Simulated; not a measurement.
## W3N4 under strain

Computed with DFT PBE, scalar-relativistic, plane waves, PAW. (420 eV cutoff, 8×8×8 k-mesh, Gaussian smearing of 0.10 eV, no spin polarisation)

The relaxed crystal:

```yaml
crystal:
  lattice:
    - [4.21614, 0.00000, 0.00000]
    - [0.00000, 4.21614, 0.00000]
    - [0.00000, 0.00000, 4.21614]
  atoms:
    - { symbol: W, position: [0.50000, 0.50000, 0.00000] }
    - { symbol: W, position: [0.00000, 0.50000, 0.50000] }
    - { symbol: W, position: [0.50000, 0.00000, 0.50000] }
    - { symbol: N, position: [0.50000, 0.50000, 0.50000] }
    - { symbol: N, position: [0.50000, 0.00000, 0.00000] }
    - { symbol: N, position: [0.00000, 0.50000, 0.00000] }
    - { symbol: N, position: [0.00000, 0.00000, 0.50000] }
```

Deformation: all cell vectors scaled alike, the atoms relaxed, all within the symmetry that the strain leaves. Energies are extrapolated to zero smearing.

Spin–orbit coupling is left out, which can shift energies with elements as heavy as these.

| strain (%) | ΔE (meV/atom) | a (Å) | b (Å) | c (Å) |
| --- | --- | --- | --- | --- |
| -2.0 | 44.5 | 4.132 | 4.132 | 4.132 |
| -1.0 | 10.7 | 4.174 | 4.174 | 4.174 |
| +0.0 | 0.0 | 4.216 | 4.216 | 4.216 |
| +1.0 | 10.1 | 4.258 | 4.258 | 4.258 |
| +2.0 | 38.9 | 4.300 | 4.300 | 4.300 |

What stiffness (1/V) d²E/dε² at zero strain does a cubic fit over all points give?

A cubic fit gives (1/V) d²E/dε² = 3122 GPa at zero strain (nine times the bulk modulus at fixed shape).

Cost: 5 runs of about 0.56 core-minutes in all, on Intel Xeon Platinum 8259CL (Skylake/Cascade Lake) (shared hosts).